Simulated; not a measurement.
Crystal: VO2.

```
CELL_PARAMETERS angstrom
6.01500 -1.84650 0.00000
6.01500 1.84650 0.00000
-1.78036 0.00000 6.16820
ATOMIC_POSITIONS crystal
V 0.09800 0.09800 0.70000
V 0.90200 0.90200 0.30000
V 0.19500 0.19500 0.27500
V 0.80500 0.80500 0.72500
O 0.26200 0.26200 0.62700
O 0.73800 0.73800 0.37300
O 0.06600 0.06600 0.40500
O 0.93400 0.93400 0.59500
O 0.13700 0.13700 0.00900
O 0.86300 0.86300 0.99100
O 0.35800 0.35800 0.27100
O 0.64200 0.64200 0.72900
```

```yaml
Program: an electronic-structure code
Task: relaxation of cell and atoms
Functional: PBE
Dispersion: D4
Potentials_or_basis: built-in PAW
Cutoff: "420 eV (not typed: the program's choice for these potentials)"
k_mesh: 8 × 8 × 5
Occupations: fermi-dirac, width 0.05 eV
Spin: collinear spin, ferromagnetic start
Starting_moments: "[2.0, 2.0, 2.0, 2.0, 0.0, 0.0, 0.0, 0.0, 0.0, 0.0, 0.0, 0.0] μB"
```

At the start: volume 11.42 Å³/atom.

Question: How do energy, volume and symmetry change on relaxing?

Answer: It ends after 12 steps and the volume is 11.24 Å³/atom (-1.6 %); space group C2/m (No. 12, to 0.05 Å); moment 4.00 μB per cell.

The path:
```tsv
step	energy change (eV)	largest force (eV/Å)	volume (Å³)
1	0.0000	3.1059	137.02
2	-0.6596	1.7611	137.00
3	-1.0003	0.4507	136.20
4	-1.0250	1.1101	134.99
5	-1.0875	0.0764	135.18
6	-1.0902	0.1087	134.72
7	-1.0913	0.0109	134.98
8	-1.0915	0.0093	134.96
9	-1.0915	0.0035	134.95
10	-1.0836	0.0041	134.95
11	-1.0841	0.0046	134.86
12	-1.0837	0.0045	134.86
```

Final structure:
```
CELL_PARAMETERS angstrom
5.96575 -1.84714 -0.04830
5.96575 1.84714 -0.04830
-1.81531 0.00000 6.13403
ATOMIC_POSITIONS crystal
V 0.10011 0.10011 0.70410
V 0.89989 0.89989 0.29590
V 0.19659 0.19659 0.28026
V 0.80341 0.80341 0.71974
O 0.26722 0.26722 0.65741
O 0.73278 0.73278 0.34259
O 0.05891 0.05891 0.36733
O 0.94109 0.94109 0.63267
O 0.13694 0.13694 0.00578
O 0.86306 0.86306 0.99422
O 0.36543 0.36543 0.29637
O 0.63457 0.63457 0.70363
```

Caveat: the plane-wave basis is chosen anew once the cell has moved, so the energies of steps on either side of that aren't comparable; the pressure holds a Pulay correction of +0.7 GPa for the finite cutoff.

Timing: the PBE+D4 cell relaxation behind this (12 atoms in its input) took 16 min of wall time on 4 threads of Intel Xeon at 2.5 GHz (Skylake/Cascade Lake), with a peak memory of 1.6 GiB. Launch command: `dft run input.yaml --threads 4 --pin off --max-ram 11264MiB --backend cpu --events-out ev --progress --plain --runs-dir out`. The host was shared, and the program was a development build.
